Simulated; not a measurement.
# CaSi: the cost of one run

Method: DFT PBE, scalar-relativistic, plane waves, PAW.

6 further runs of the same task are left out: 6 set aside as unsound or not needed.

## Step 1: The starting structure

The structure is orthorhombic, space group Cmcm (No. 63). The conventional cell has a = 4.590 Å, b = 10.795 Å, c = 3.910 Å, α = 90.00°, β = 90.00°, γ = 90.00°. Ca (site symmetry m2m) has 7 Si at 3.11 to 3.23 Å as nearest neighbours. Si (site symmetry m2m) has 2 Si at 2.47 Å and 7 Ca at 3.11 to 3.23 Å as nearest neighbours.

As a file:

```xyz
4
Lattice="2.2950 -5.3975 0.0000 2.2950 5.3975 0.0000 0.0000 0.0000 3.9100" Properties=species:S:1:pos:R:3 pbc="T T T"
Ca    2.2950   -1.5113    0.9775
Ca    2.2950    1.5113    2.9325
Si    2.2950   -4.6419    0.9775
Si    2.2950    4.6418    2.9325
```

The structure comes from the Crystallography Open Database.

(A quick probe on a coarse mesh, which set the mesh and smearing, is not shown.)

## Step 3: The relaxation

Input file input.yaml:

```yaml
crystal:
  lattice:
    - [2.295, -5.3975, 0.0]
    - [2.295, 5.3975, 0.0]
    - [0.0, 0.0, 3.91]
  atoms:
    - { symbol: Ca, position: [0.64, 0.36, 0.25] }
    - { symbol: Ca, position: [0.36, 0.64, 0.75] }
    - { symbol: Si, position: [0.93, 0.07, 0.25] }
    - { symbol: Si, position: [0.07, 0.93, 0.75] }
basis:
  ecutwfc: 420
kpoints:
  mp_grid: { grid: [8, 8, 10] }
hamiltonian:
  xc: pbe
scf:
  occupations: { method: gaussian, width: 0.1 }
output:
  forces: true
  stress: true
  eigenvalues: true
relax:
  adjacent_minimum: "off"
  f_tol: 0.02
  max_steps: 70
  cell: { stress_tol: 0.1 }
```

Run with:

```
$ dft run input.yaml --threads 2 --pin off --max-ram 5120MiB --backend cpu --events-out ev --progress --plain --runs-dir out
```

Q: Estimate wall time and peak memory on 2 threads of Intel Xeon Platinum 8259CL at 2.50GHz (Skylake/Cascade Lake), shared host.

About 27 s, with a peak of 0.56 GiB.
